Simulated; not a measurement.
MnSe:

```
Se Mn
1.0
     0.00000    2.73429    2.73429
     2.73429    0.00000    2.73429
     2.73429    2.73429    0.00000
Se Mn
1 1
Direct
  0.50000 0.50000 0.50000
  0.00000 0.00000 0.00000
```

The cell is a database's computed one.

Base run:

```yaml
Program: an electronic-structure code
Functional: PBEsol
Potentials_or_basis: built-in PAW
Cutoff: "420 eV (not typed: the program's choice for these potentials)"
k_mesh: 8 × 8 × 8
Occupations: fermi-dirac, width 0.05 eV
Spin: collinear spin, ferromagnetic start
Starting_moments: "[0.0, 5.5] μB"
```

Its results: band gap on the k mesh none (metal or under the smearing width); pressure -6.2 GPa.

**Question.** After a change of settings the same cell gave: band gap on the k mesh none (metal or under the smearing width); pressure -22.2 GPa. Which change was it?
A. spin from collinear spin, ferromagnetic start to collinear spin, random start; moments at the start from [0.0, 5.5] to [0.0, 0.34]
B. moments at the start from [0.0, 5.5] to [0.0, 4.0]
C. spin from collinear spin, ferromagnetic start to no spin polarisation

**Answer.** C.

Caveats: semilocal functionals often make such compounds metallic where correlation or magnetic order opens a gap, which also shifts bond lengths; the PAW data sets come from PBE, with cores solved anew for the run's functional, which leaves a small shift of forces and pressure; a cell with one magnetic atom can't hold antiferromagnetic order, which such compounds often take (some runs).

Run times: 4 timed runs behind this (PBEsol single point; inputs of 2 atoms) needed 1.2 to 2.8 s of wall time each, on 2 threads of AMD EPYC 7R13 (Zen 3). Launch command: `dft run input.yaml --threads 2 --pin off --max-ram 5632MiB --backend cpu --events-out ev --progress --plain --runs-dir out`. The hosts were shared with other jobs. The program was a development build.
